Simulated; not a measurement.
Input, command and steps of a relaxation.

```yaml
crystal:
  lattice:
    - [-0.9260550047, -2.6192790944, 0.0]
    - [2.7781650142, 0.0, 0.0]
    - [0.0, 0.0, 4.5367244708]
  atoms:
    - { symbol: Mo, position: [0.0, 0.0, 0.0] }
    - { symbol: Ti, position: [0.5, 0.5, 0.5] }
basis:
  ecutwfc: 420
kpoints:
  mp_grid: { grid: [14, 14, 8] }
hamiltonian:
  xc: pbe
scf:
  occupations: { method: gaussian, width: 0.1 }
output:
  forces: true
  stress: true
  eigenvalues: true
  populations: true
relax:
  adjacent_minimum: "off"
  f_tol: 0.01
  max_steps: 45
  cell: { stress_tol: 0.05 }
```

```bash
dft run input.yaml --threads 2 --pin off --max-ram 5120MiB --backend cpu --events-out ev --progress --plain --runs-dir out
```

Method: DFT PBE, scalar-relativistic, plane waves, PAW.

Of 8 frames 8 are shown, positions in Å and forces in eV/Å; the SCF threshold varies from step to step. Steps run on the plane waves of an earlier cell, with a Pulay correction in the pressure. The basis is chosen afresh for the last frame, the zero of the energies, and can be on the way; energy and pressure step there, also at an unchanged geometry. The mark taken_back stands on steps that the optimiser undid.

```xyz
2
Lattice="-0.9261 -2.6193 0.0000 2.7782 0.0000 0.0000 0.0000 0.0000 4.5367" Properties=species:S:1:pos:R:3:forces:R:3 pbc="T T T" step=1 free_energy_over_end_meV_per_atom=23.21 pressure_GPa=-5.27
Mo    0.0000    0.0000    0.0000    0.0000    0.0000    0.0000
Ti    0.9261   -1.3096    2.2684    0.0000    0.0000    0.0000
2
Lattice="-0.9324 -2.5766 0.0000 2.7400 0.0202 0.0000 0.0000 0.0000 4.3292" Properties=species:S:1:pos:R:3:forces:R:3 pbc="T T T" step=2 free_energy_over_end_meV_per_atom=24.11 pressure_GPa=8.97 taken_back
Mo    0.0000    0.0000    0.0000    0.0000    0.0000    0.0000
Ti    0.9038   -1.2782    2.1646    0.0000    0.0000    0.0000
2
Lattice="-0.9375 -2.6101 0.0000 2.7733 0.0138 0.0000 0.0000 0.0000 4.4354" Properties=species:S:1:pos:R:3:forces:R:3 pbc="T T T" step=3 free_energy_over_end_meV_per_atom=7.86 pressure_GPa=-0.54
Mo    0.0000    0.0000    0.0000    0.0000    0.0000    0.0000
Ti    0.9179   -1.2981    2.2177    0.0000    0.0000    0.0000
2
Lattice="-0.9545 -2.6161 0.0000 2.7847 0.0279 0.0000 0.0000 0.0000 4.3568" Properties=species:S:1:pos:R:3:forces:R:3 pbc="T T T" step=4 free_energy_over_end_meV_per_atom=3.36 pressure_GPa=1.67
Mo    0.0000    0.0000    0.0000    0.0000    0.0000    0.0000
Ti    0.9151   -1.2941    2.1784    0.0000    0.0000    0.0000
2
Lattice="-0.9915 -2.6504 0.0000 2.8293 0.0514 0.0000 0.0000 0.0000 4.2795" Properties=species:S:1:pos:R:3:forces:R:3 pbc="T T T" step=5 free_energy_over_end_meV_per_atom=0.06 pressure_GPa=0.23
Mo    0.0000    0.0000    0.0000    0.0000    0.0000    0.0000
Ti    0.9189   -1.2995    2.1397    0.0000    0.0000    0.0000
2
Lattice="-0.9922 -2.6454 0.0000 2.8248 0.0536 0.0000 0.0000 0.0000 4.3044" Properties=species:S:1:pos:R:3:forces:R:3 pbc="T T T" step=6 free_energy_over_end_meV_per_atom=-0.11 pressure_GPa=-0.13
Mo    0.0000    0.0000    0.0000    0.0000    0.0000    0.0000
Ti    0.9163   -1.2959    2.1522    0.0000    0.0000    0.0000
2
Lattice="-0.9914 -2.6458 0.0000 2.8250 0.0528 0.0000 0.0000 0.0000 4.2995" Properties=species:S:1:pos:R:3:forces:R:3 pbc="T T T" step=7 free_energy_over_end_meV_per_atom=-0.12 pressure_GPa=0.00
Mo    0.0000    0.0000    0.0000    0.0000    0.0000    0.0000
Ti    0.9168   -1.2965    2.1498    0.0000    0.0000    0.0000
2
Lattice="-0.9914 -2.6458 0.0000 2.8250 0.0528 0.0000 0.0000 0.0000 4.2995" Properties=species:S:1:pos:R:3:forces:R:3 pbc="T T T" step=8 free_energy_over_end_meV_per_atom=0.00 pressure_GPa=0.01
Mo    0.0000    0.0000    0.0000    0.0000    0.0000    0.0000
Ti    0.9168   -1.2965    2.1498    0.0000    0.0000    0.0000
```

Time: 18 s on 2 threads of Intel(R) Xeon(R) 6975P-C (Granite Rapids), with other jobs on the host, peak memory 0.5 GiB.